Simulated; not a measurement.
YN: energy along a strain

YN, F-43m, a = 5.296 Å (as given, not relaxed at this level: -1.1 GPa). This isn't the usual stable structure of the compound. The program: PBE, PAW, 420 eV, Γ-centred 10×10×10 mesh on 2 atoms, Gaussian smearing 0.05 eV; no spin polarisation. Cell vectors (Å): 0.000 2.648 2.648; 2.648 0.000 2.648; 2.648 2.648 0.000. The cell is strained by x per cent times the pattern (1 -1 0 0 0 0) in the order xx yy zz yz xz xy (engineering shears), with fractional coordinates held. y is the free energy over the start, V0 = 18.567 Å³/atom. Symmetry makes y even in x.

| x (%) | y (meV/atom) |
| --- | --- |
| -6.00 | 13.88 |
| -3.00 | 3.41 |
| 0.00 | 0.00 |
| 0.75 | ? |
| 1.50 | 0.85 |
| 2.25 | 1.91 |
| 3.75 | 5.35 |
| 4.50 | 7.75 |
| 5.25 | 10.58 |

Task: Fit y = c2 x² + c4 x⁴ to the other rows, get the stiffness along the pattern, and predict the missing energy.

Result: Least squares on the rows shown. y = 0.3776 x² + 0.0002233 x⁴. The clamped-ion stiffness p·C·p = 2 × 3.776 eV × 160.2 / 18.567 Å³ = 65 GPa (second derivative at the start, which stands under stress). At x = 0.75 the fit asked for gives 0.21 meV/atom. The run gave 0.22 meV/atom, so the fit is 0.01 meV/atom too low, within twice the rms miss on the fitted rows (0.006 meV/atom).

Cost: 9 of the runs behind this (PBE single point; inputs of 2 atoms) needed 2.1 to 7.1 s of wall time each (median 6.8 s), on one thread (processor not recorded). The program was a development build.
